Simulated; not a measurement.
**AlP under changes of volume**

One of the cells (20.246 Å³/atom); the others are scaled copies at fixed shape and fractional positions:

```
CELL_PARAMETERS angstrom
0.00000 2.72550 2.72550
2.72550 0.00000 2.72550
2.72550 2.72550 0.00000
ATOMIC_POSITIONS crystal
P 0.75000 0.75000 0.75000
Al 0.00000 0.00000 0.00000
```

| Quantity | Value |
| --- | --- |
| Program | unnamed code |
| Functional | r2SCAN |
| Potentials or basis | all-electron LAPW, scalar-relativistic |
| Cutoff | 218 eV (chosen from the basis error) |
| Basis error allowed | 0.001 eV/atom |
| k mesh | 8 × 8 × 8 |
| Occupations | fermi-dirac, width 0.05 eV |
| Spin | no spin polarisation |

| volume (Å³/atom) | energy over the lowest point (meV/atom) | pressure (GPa) | gap on the mesh (eV) |
| --- | --- | --- | --- |
| 19.031 | ? | ? | ? |
| 19.436 | 18.51 | 5.6 | 1.82 |
| 19.841 | 7.16 | 3.4 | 1.86 |
| 20.246 | 1.16 | 1.4 | 1.90 |
| 20.651 | 0.00 | -0.4 | 1.93 |
| 21.056 | 3.22 | -2.1 | 1.97 |
| 21.461 | 10.42 | -3.6 | 2.00 |

Q: What does the run at 19.031 Å³/atom give?

A: Energy over the lowest point 35.78 meV/atom; pressure 8.1 GPa; gap on the mesh 1.77 eV.

Worked out: A Birch-Murnaghan fit of order 3 (a polynomial in V^(-2/3)) to the other rows has its minimum at 20.55 Å³/atom with B0 = V·E''(V) = 90 GPa and B' = 4.0. It gives 35.77 meV/atom at 19.031 Å³/atom, against the run's 35.78, and -dE/dV = 8.1 GPa, against 8.1. A straight line through the other rows of the gap, of slope 1.82 eV per unit of ln V, extrapolates to 1.78 eV, against the run's 1.77.

Energies are extrapolated to zero smearing.

A mesh can miss the band edges.

Timing: 7 timed runs behind this (r2SCAN single point; inputs of 2 atoms) needed 7.9 to 8.3 s of wall time each (median 8 s), on one thread of Arm Neoverse V1. Launch command: `dft run input.yaml --threads 1 --pin off --max-ram 3072MiB --backend cpu --events-out ev --progress --plain --runs-dir out`. The hosts were shared, so the times are rough. The program was a development build.
